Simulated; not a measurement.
Runs of the program on AlRh. It takes space group Pm-3m (No. 221, cubic). Conventional cell: a = 2.977 Å, b = 2.977 Å, c = 2.977 Å, α = 90.00°, β = 90.00°, γ = 90.00°. Rh (site symmetry m-3m) has 8 Al at 2.58 Å as nearest neighbours. Around Al (site symmetry m-3m) lie 8 Rh at 2.58 Å. The cell comes from a database or a generator and needn't be the stable form of this composition.

```csv
task,level,cutoff (eV),pressure (GPa),V0 of scaled cells (Å³/atom),B0 (GPa)
band structure,LDA,246,-6.2,-,-
equation of state,PBEsol,-,-,13.12,212
equation of state,LDA,-,-,12.81,225
band structure,PBE,246,(a),-,-
equation of state,r2SCAN,-,-,13.21,(c)
band structure,PBEsol,246,(b),-,-
```

Alike in all rows: potentials or basis all-electron LAPW, scalar-relativistic; no spin polarisation; cell as given; k mesh 9 × 9 × 9; smearing fermi-dirac 0.05 eV; basis error allowed 0.001 eV/atom.

Task: Estimate the missing entries.

Result: (a) 4.9; (b) -1.2; (c) 214.

Cost: 6 timed runs behind this (inputs of 2 atoms) took 7.7 to 76 s of wall time each (median 30 s), on one thread of Intel Xeon at 2.7 GHz. The hosts were shared, and the program was a development build.
